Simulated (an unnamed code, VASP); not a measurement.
## One calculation of BeTe, two programs

```
CELL_PARAMETERS angstrom
0.00000 2.64745 2.64745
2.64745 0.00000 2.64745
2.64745 2.64745 0.00000
ATOMIC_POSITIONS crystal
Be 0.00000 0.00000 0.00000
Te 0.50000 0.50000 0.50000
```

Alike in both runs: task single point; functional PBE; k mesh 14 × 14 × 14; occupations gaussian, width 0.1 eV; no spin polarisation.

|  | VASP | unnamed code |
| --- | --- | --- |
| version | VASP 6.6.1 | unnamed code |
| potentials or method | VASP PAW PBE potentials, release 64 (Be, Te) | scalar-relativistic, plane waves, PAW |
| plane-wave cutoff (eV) | 520 | 420 |
| valence electrons in the cell | 8 | 18 |

The unnamed code gave:

* gap on the k mesh at the Fermi level (eV): none
* pressure (GPa): 2.7

Question: What did VASP give for the same quantities?

Answer: gap on the k mesh at the Fermi level (eV): none; pressure (GPa): 2.8.

A gap of «none» marks a metal or a gap that the smearing closes. The two sets of potentials don't hold the same shells in valence.

Spin-orbit coupling is left out, which matters for the levels of Te.

Run times:

- unnamed code: 5.7 s of wall time on 1 thread (processor not recorded), started by `dft run input.yaml --threads 1 --pin off --max-ram 1331MiB --backend cpu --events-out ev --progress --plain --runs-dir out`.

Each time is that of a single run on a host shared with other jobs, which can slow it. A time includes anything else that the run computed. The unnamed code was a development build.
